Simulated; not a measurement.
**What a change of settings does to a run on InSe**

The cell is COD entry 1534648, which may be a prediction rather than a measurement; nothing was relaxed.

First run: DFT, PBE, all-electron PAW with datasets made for the crystal, scalar-relativistic.

Command: `dft run input.yaml --threads 1 --pin off --max-ram 4096MiB --backend cpu --events-out ev --progress --plain --runs-dir out` The run took 56 s on 1 thread of Arm Neoverse V2, on a shared host, peak memory 0.79 GiB.

```yaml
crystal:
  lattice:
    - [1.9999996503, 1.1547003365, 8.31667]
    - [-1.9999996503, 1.1547003365, 8.31667]
    - [0.0, -2.309400673, 8.31667]
  atoms:
    - { symbol: In, position: [0.0, 0.0, 0.0] }
    - { symbol: In, position: [0.1122, 0.1122, 0.1122] }
    - { symbol: Se, position: [0.6155, 0.6155, 0.6155] }
    - { symbol: Se, position: [0.83, 0.83, 0.83] }
kpoints:
  mp_grid: { grid: [7, 7, 7] }
  band_path:
    path:
      - [0.0, 0.0, 0.0]
      - [-0.5, -0.5, -0.5]
      - [-0.5, -0.1795180059, -0.8204819941]
      - [-0.1795180059, 0.1795180059, -0.5]
      - [0.0, 0.0, -0.5]
      - [0.0, 0.0, 0.0]
      - [0.0, 0.3397590029, -0.3397590029]
      - [-0.3397590029, 0.0, -0.6602409971]
      - [-0.5, 0.0, -0.5]
    npoints: 8
scf:
  occupations: { method: fermi_dirac, width: 0.01 }
hamiltonian:
  xc: pbe
  pseudopotentials: { kind: all_electron, datasets: crystal }
output:
  forces: true
  stress: true
  eigenvalues: true
  efg: { contact_densities: true }
```

Result: converged; pressure 2.91 GPa; largest force 0.216 eV/Å; gap on the k mesh 0.75 eV (the mesh can miss the band edges); 10 SCF iterations.

Spin–orbit coupling is left out, though it moves levels of the heavy atoms by tenths of an eV or more.

The input is then changed:

```diff
@@ -10,5 +10,5 @@
     - { symbol: Se, position: [0.83, 0.83, 0.83] }
 kpoints:
-  mp_grid: { grid: [7, 7, 7] }
+  mp_grid: { grid: [2, 2, 2] }
   band_path:
     path:
@@ -25,6 +25,7 @@
 scf:
   occupations: { method: fermi_dirac, width: 0.01 }
+  algorithm: density_mixing
 hamiltonian:
-  xc: pbe
+  xc: r2scan
   pseudopotentials: { kind: all_electron, datasets: crystal }
 output:
```

Question: Predict the outcome of the changed run.

Answer: It converged; pressure 3.55 GPa; largest force 0.269 eV/Å; gap on the k mesh 0.79 eV; 13 SCF iterations.
